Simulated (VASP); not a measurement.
# HgS (Fm-3m) in VASP: notebook

The runs below take HgS through relaxation of cell and atoms, single point, with PBEsol.

All numbers are computed with VASP 6.6.1; they aren't measurements. Logs are shortened: lines on timing, memory, paths and dates and some standing lists are left out, and cuts for length are marked.

**1. The structure**

Symmetry: Fm-3m, No. 225, cubic system. Conventional cell: a = 5.582 Å, b = 5.582 Å, c = 5.582 Å, α = 90.00°, β = 90.00°, γ = 90.00°. Hg (site symmetry m-3m) has 6 S at 2.79 Å as nearest neighbours. Around S (site symmetry m-3m) lie 6 Hg at 2.79 Å.

Measurements of this composition are mostly on another form, of space group No. 152.

**2. Relaxation of cell and atoms, PBEsol**

INCAR reads:

```
SYSTEM = HgS
PREC = Accurate
ENCUT = 600
EDIFF = 1E-6
ISMEAR = 0
SIGMA = 0.1
LREAL = .False.
LASPH = .True.
NELM = 100
ALGO = Fast
ISIF = 3
LWAVE = .False.
LCHARG = .False.
GGA = PS
IBRION = 2
NSW = 100
EDIFFG = -0.005
```

KPOINTS reads:

```
regular mesh
0
Gamma
  14 14 14
  0 0 0
```

POSCAR reads:

```
HgS
1.0
    0.0000000000      2.7907650000      2.7907650000
    2.7907650000      0.0000000000      2.7907650000
    2.7907650000      2.7907650000      0.0000000000
Hg S
1 1
Direct
    0.0000000000      0.0000000000      0.0000000000
    0.5000000000      0.5000000000      0.5000000000
```

Potentials or basis: VASP PAW PBE potentials, release 64 (Hg, S).

The run is started by

```sh
$ cat potpaw_PBE.64/Hg/POTCAR potpaw_PBE.64/S/POTCAR > POTCAR
$ mpirun -np 1 vasp_std > vasp.out
```

OUTCAR:

```text
SYSTEM = HgS
   PREC = Accurate
   ENCUT = 600
   EDIFF = 1E-6
   ISMEAR = 0
   LREAL = .False.
   LASPH = .True.
   NELM = 100
   ISIF = 3
   GGA = PS
   IBRION = 2
   NSW = 100
   EDIFFG = -0.005

 ion  position               nearest neighbor table
   1  0.000  0.000  0.000-   2 2.79   2 2.79   2 2.79   2 2.79   2 2.79   2 2.79
   2  0.500  0.500  0.500-   1 2.79   1 2.79   1 2.79   1 2.79   1 2.79   1 2.79

  LATTYP: Found a face centered cubic cell.
 ALAT       =     5.5815300000

  Lattice vectors:

 A1 = (   0.0000000000,   2.7907650000,   2.7907650000)
 A2 = (   2.7907650000,   0.0000000000,   2.7907650000)
 A3 = (   2.7907650000,   2.7907650000,   0.0000000000)

Analysis of symmetry for initial positions (statically):
=====================================================================
 Subroutine PRICEL returns:
 Original cell was already a primitive cell.

 Routine SETGRP: Setting up the symmetry group for a
 face centered cubic supercell.

 Subroutine GETGRP returns: Found 48 space group operations
 (whereof 48 operations were pure point group operations)
 out of a pool of 48 trial point group operations.

The static configuration has the point symmetry O_h .

Analysis of symmetry for dynamics (positions and initial velocities):
=====================================================================
 Subroutine PRICEL returns:
 Original cell was already a primitive cell.

 Routine SETGRP: Setting up the symmetry group for a
 face centered cubic supercell.

 Subroutine GETGRP returns: Found 48 space group operations
 (whereof 48 operations were pure point group operations)
 out of a pool of 48 trial point group operations.

The dynamic configuration has the point symmetry O_h .

 Subroutine INISYM returns: Found 48 space group operations
 (whereof 48 operations are pure point group operations),
 and found     1 'primitive' translations

----------------------------------------------------------------------------------------

                                     Primitive cell

  volume of cell :      43.4710

  direct lattice vectors                    reciprocal lattice vectors
     0.000000000  2.790765000  2.790765000    -0.179162344  0.179162344  0.179162344
     2.790765000  0.000000000  2.790765000     0.179162344 -0.179162344  0.179162344
     2.790765000  2.790765000  0.000000000     0.179162344  0.179162344 -0.179162344

  length of vectors
     3.946737712  3.946737712  3.946737712     0.310318283  0.310318283  0.310318283

  position of ions in fractional coordinates (direct lattice)
     0.000000000  0.000000000  0.000000000
     0.500000000  0.500000000  0.500000000

[... 103 lines left out ...]
   AEXX    =    0.0000 exact exchange contribution
   IVDW    =     0    specifies the selected vdW correction
   LEPSILON=     F    determine dielectric tensor
   LRPA    =     F    only Hartree local field effects (RPA)
 conjugate gradient relaxation of ions
 non-spin polarized calculation
 RMM-DIIS sequential band-by-band and
 Gauss-broadening in eV      SIGMA  =   0.10
  energy-cutoff  :      600.00
  volume of cell :       43.47
 maximum number of plane-waves:      1465
   NGX = 15   NGY = 15   NGZ = 15

--------------------------------------- Ionic step        1  -------------------------------------------

 number of electron      18.0000000 magnetization

 Free energy of the ion-electron system (eV)
  ---------------------------------------------------
  ext. energy  EPLUGINS =         0.00000000
  ---------------------------------------------------
  free energy    TOTEN  =        -4.99654537 eV

  energy without entropy =       -4.99159274  energy(sigma->0) =       -4.99406906

------------------------ aborting loop because EDIFF is reached ----------------------------------------

  FORCE on cell =-STRESS in cart. coord.  units (eV):
  Direction    XX          YY          ZZ          XY          YZ          ZX
  --------------------------------------------------------------------------------------
  -------------------------------------------------------------------------------------
  Total       -1.1778827     -1.1778827     -1.1778827     -0.0000000      0.0000000      0.0000000
  in kB      -43.4123019    -43.4123019    -43.4123019     -0.0000000      0.0000000      0.0000000
  external PRESSURE =     -43.4123019 kB  Pullay stress =       0.0000000 kB
[... 59 lines left out ...]
--------------------------------------- Ionic step        3  -------------------------------------------

 number of electron      18.0000000 magnetization

 Free energy of the ion-electron system (eV)
  ---------------------------------------------------
  ext. energy  EPLUGINS =         0.00000000
  ---------------------------------------------------
  free energy    TOTEN  =        -5.03483475 eV

  energy without entropy =       -5.03033234  energy(sigma->0) =       -5.03258355

 E-fermi :   3.6667     XC(G=0): -10.8322

 val. band max:        3.6656226944   @ k =   0.5000   0.0714   0.0000
 cond. band min:       3.6787896764   @ k =  -0.2857   0.2143   0.0000
 fundamental gap:      0.0131669820
 Fermi energy:         3.6667480069

 k-point     1 :       0.0000    0.0000    0.0000
  band No.  band energies     occupation
      1      -9.9646      2.00000
      2      -2.7303      2.00000
      3      -2.7303      2.00000
      4      -2.7303      2.00000
      5      -2.7278      2.00000
      6      -2.7278      2.00000
      7       2.2972      2.00000
      8       2.2972      2.00000
      9       2.2972      2.00000
     10       2.9170      2.00000
     11      13.2559      0.00000
     12      13.2559      0.00000
     13      13.2559      0.00000
[... 354 lines left out ...]
  band No.  band energies     occupation
      1      -9.3412      2.00000
      2      -3.3211      2.00000
      3      -2.8989      2.00000
      4      -2.8860      2.00000
      5      -2.5816      2.00000
      6      -2.4820      2.00000
      7      -0.2385      2.00000
      8       2.2534      2.00000
      9       2.6478      2.00000
     10       6.2677      0.00000
     11       9.1363      0.00000
     12      10.8322      0.00000
     13      11.7979      0.00000

 [... further k-points ...]

------------------------ aborting loop because EDIFF is reached ----------------------------------------

  FORCE on cell =-STRESS in cart. coord.  units (eV):
  Direction    XX          YY          ZZ          XY          YZ          ZX
  --------------------------------------------------------------------------------------
  -------------------------------------------------------------------------------------
  Total        0.0084250      0.0084250      0.0084250      0.0000000      0.0000000      0.0000000
  in kB        0.3306566      0.3306566      0.3306566      0.0000000      0.0000000      0.0000000
  external PRESSURE =       0.3306566 kB  Pullay stress =       0.0000000 kB
[... 17 lines left out ...]
  FREE ENERGIE OF THE ION-ELECTRON SYSTEM (eV)
  ---------------------------------------------------
  free  energy   TOTEN  =        -5.0348347547 eV

  energy  without entropy=       -5.0303323450  energy(sigma->0) =       -5.03258355

 reached required accuracy - stopping structural energy minimisation
```

CONTCAR:

```text
HgS
   1.00000000000000
     0.0000000000000000    2.7329027824031464    2.7329027824031464
     2.7329027824031464    0.0000000000000000    2.7329027824031464
     2.7329027824031464    2.7329027824031464    0.0000000000000000
  Hg              S
     1     1
Direct
     0.0000000000000000    0.0000000000000000    0.0000000000000000
     0.5000000000000000    0.5000000000000000    0.5000000000000000

  0.00000000E+00  0.00000000E+00  0.00000000E+00
  0.00000000E+00  0.00000000E+00  0.00000000E+00
```

Wall time 83 s (1 thread of Intel Xeon Platinum 8488C (Sapphire Rapids), shared host); peak memory 0.24 GiB.

Results:

| Property | Result |
| --- | --- |
| Free energy | -5.0348 eV |
| Relaxed volume | 20.41 Å³/atom |
| Relaxed cell | a = 3.865 Å, b = 3.865 Å, c = 3.865 Å, α = 60.00°, β = 60.00°, γ = 60.00° |
| Space group after relaxing (to 0.05 Å) | Fm-3m (No. 225) |
| Energy gained by relaxing | 19.1 meV/atom |
| Ionic steps | 3 |
| Pressure after relaxing | 0.0 GPa |
| Band gap on the k mesh | none (metal or under the smearing width) |

The path:
```
step  energy change (eV)  largest force (eV/Å)  pressure (GPa)  volume (Å³)
   1              0.0000                0.0000           -4.34        43.47
   2             -0.0323                0.0000            2.03        39.87
   3             -0.0383                0.0000            0.03        40.82
```

Final structure:
```cif
data_structure
_symmetry_space_group_name_H-M 'P 1'
_symmetry_Int_Tables_number 1
_cell_length_a 3.8649
_cell_length_b 3.8649
_cell_length_c 3.8649
_cell_angle_alpha 60.000
_cell_angle_beta 60.000
_cell_angle_gamma 60.000
_cell_volume 40.82
loop_
_atom_site_label
_atom_site_type_symbol
_atom_site_fract_x
_atom_site_fract_y
_atom_site_fract_z
_atom_site_occupancy
Hg1 Hg 0.00000 0.00000 0.00000 1
S1 S 0.50000 0.50000 0.50000 1
```

Caveat: the PAW data sets were made with another functional, which shifts forces and pressure a little.

**3. Single point, PBEsol**

INCAR reads:

```
  PREC = Accurate
  ENCUT = 520
  EDIFF = 1E-6
  ISMEAR = 0
  SIGMA = 0.1
  LREAL = F
  LASPH = T
  NELM = 100
  ALGO = Fast
  ISIF = 2
  LWAVE = F
  LCHARG = F
  GGA = PS
  NBANDS = 16
```

KPOINTS reads:

```
Automatic mesh
0
Gamma
  6 6 6
```

POSCAR is that of step 2.

Potentials or basis: VASP PAW PBE potentials, release 64 (Hg, S).

The run is started by

```sh
$ cat potpaw_PBE.64/Hg/POTCAR potpaw_PBE.64/S/POTCAR > POTCAR
$ mpirun -np 1 vasp_std > vasp.out
```

It took 11 s on 1 thread of Intel Xeon Platinum 8488C (Sapphire Rapids), shared host; peak memory 0.16 GiB.

The run converged. Its results:

| Item | Value |
| --- | --- |
| Free energy | -4.9690 eV |
| Pressure | -4.3 GPa |
| Band gap on the k mesh | none (metal or under the smearing width) |

Levels at points of the mesh, in eV from the Fermi level:
| k point | band 6 | band 7 | band 8 | band 9 | band 10 | band 11 | band 12 | band 13 |
| --- | --- | --- | --- | --- | --- | --- | --- | --- |
| (0.00, 0.00, 0.00) | -6.24 | -1.26 | -1.26 | -1.26 | -1.04 | 9.48 | 9.48 | 9.48 |
| (0.50, 0.00, 0.00) | -5.91 | -4.92 | 0.07 | 0.07 | 2.98 | 4.62 | 5.47 | 5.47 |
| (0.50, 0.50, 0.00) | -5.23 | -4.44 | -2.52 | -2.52 | -1.80 | 6.51 | 8.83 | 10.37 |

Caveat: the PAW data sets were made with another functional, which shifts forces and pressure a little. The run has no spin-orbit coupling, so splittings on Hg are missing.
